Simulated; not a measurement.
## Response of CdO to small distortions

```xyz
2
Lattice="0.0000 2.3481 2.3481 2.3481 0.0000 2.3481 2.3481 2.3481 0.0000" Properties=species:S:1:pos:R:3 pbc="T T T"
Cd    0.0000    0.0000    0.0000
O     2.3481    2.3481    2.3481
```

Atom numbers follow the list: Cd1, O2.

The conventional cell has a = 4.696 Å, b = 4.696 Å, c = 4.696 Å, α = 90.00°, β = 90.00°, γ = 90.00°. Cd (atom 1) has 6 O at 2.35 Å as nearest neighbours. O (atom 2) has 6 Cd at 2.35 Å as nearest neighbours.

The cell comes from COD entry 9006671, which wasn't checked; take it as a given geometry.

Method: DFT, PBE, all-electron PAW with datasets made for the crystal, scalar-relativistic.

Settings: a Γ-centred 11×11×11 k mesh, Fermi–Dirac smearing of 0.02 eV, cutoff 340 eV (chosen by the program for this cell), no spin polarisation.

The unchanged cell is at 6.34 GPa, so energy changes include a term −P ΔV where the volume moves.

In a metal, stresses and small energies carry noise from the k mesh.

x, y and z are the Cartesian axes of the cell as listed; fractional coordinates follow a strain, and an engineering shear is twice the off-diagonal strain component.

(1) One change gave: energy change +3 meV/atom; stress change (xx, yy, zz, yz, xz, xy) -0.98, -0.98, 2.64, 0.00, 0.00, 0.00 GPa, compression positive. Which change was it?
A. z strained by -2 % at fixed volume
B. atom 1 (Cd) moved by (0.0000, 0.0000, 0.0300) Å
C. x and y strained by -4 %, z held

Results:

(1) A. For x and y strained by -4 %, z held: energy change +93 meV/atom; stress change (xx, yy, zz, yz, xz, xy) 18.47, 18.47, 10.53, 0.00, 0.00, 0.00 GPa, compression positive. For atom 1 (Cd) moved by (0.0000, 0.0000, 0.0300) Å: energy change under 1 meV/atom; stress change (xx, yy, zz, yz, xz, xy) -0.01, -0.01, 0.19, 0.00, 0.00, 0.00 GPa, compression positive; change of the force on Cd1 (0.000, 0.000, -0.110) eV/Å.

Time and hardware: 4 timed runs behind this (inputs of 2 atoms) took 14 to 23 s of wall time each, on one thread of AMD EPYC 7R43 (Zen 3), where recorded. Launch command of the longest: `dft run input.yaml --threads 1 --pin off --max-ram 2048MiB --backend cpu --events-out ev --progress --plain --runs-dir out`. Some hosts were shared, so the times are rough. The program was a development build.
